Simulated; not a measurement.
## Defect calculation, host ZnS

The calculation used DFT PBE, scalar-relativistic, plane waves, PAW. Run with 420 eV cutoff, 2×2×2 k-mesh, Gaussian smearing of 0.01 eV, collinear spin in charge 0, -2 alone.

Host crystal, relaxed:

```xyz
2
Lattice="0.0000 2.7212 2.7212 2.7212 0.0000 2.7212 2.7212 2.7212 0.0000" Properties=species:S:1:pos:R:3 pbc="T T T"
Zn    0.0000    0.0000    0.0000
S     1.3606    1.3606    1.3606
```

Supercell of 32 atoms, rows in host cell vectors: 1 1 -3; 1 1 1; 1 -3 1. Atoms relax at the host's cell, keeping the symmetry that the supercell leaves at the site. The cell is small, so energies carry finite-size errors of tenths of an eV. The host's Kohn–Sham gap is 2.02 eV. Atoms are taken from and returned to the elements' standard states. Charged cells are corrected for image charges with the computed static dielectric tensor (mean 9.4) and aligned with the host's potential at far atoms (alignment terms reach 0.29 eV; the program doubts the alignment in some charges, where it is up to 0.29 eV). No band-filling term is added, and the Fermi level counts from the host's valence band top.

The defect is an interstitial at (0.500, 0.500, 0.500) of the host cell.

| charge | E_f at the valence band top (eV) | over the neutral state (eV) | moment (μB) | largest move (Å) | atoms near the site |
| --- | --- | --- | --- | --- | --- |
| 0 | 6.33 | 0.00 | 3.00 | 0.14 | 4 S at 2.49 Å, 6 Zn at 2.70 Å |
| -1 | 8.74 | 2.41 | 0.00 | 0.30 | 6 Zn at 2.48 Å, 4 S at 2.65 Å |
| -2 | 10.38 | 4.05 | 1.00 | 0.39 | 6 Zn at 2.34 Å, 4 S at 2.75 Å |

Among the charges computed the stable one is 0 at the valence band top and stays so across the gap. In charge -1, -2 the cell has partly filled bands: a level of the defect may be part filled, the carrier may sit in the host's bands, or levels may cross between the k points, so transitions that involve it are doubtful. Other sites of the defect weren't tried.

(1) Which element is it? Judge by the nearest distance in charge 0 and covalent radii.
A. Cs
B. F
C. N
D. H

## Answers

(1) C. The nearest neighbour is S at 2.49 Å, and the summed covalent radii with S are 3.49 Å for Cs, 1.62 Å for F, 1.36 Å for H, 1.76 Å for N, so N fits best. Bonds can miss such sums by a tenth of an ångström or more.

Cost: 4 runs of about 16 core-minutes in all, on Arm Neoverse V2 (shared hosts).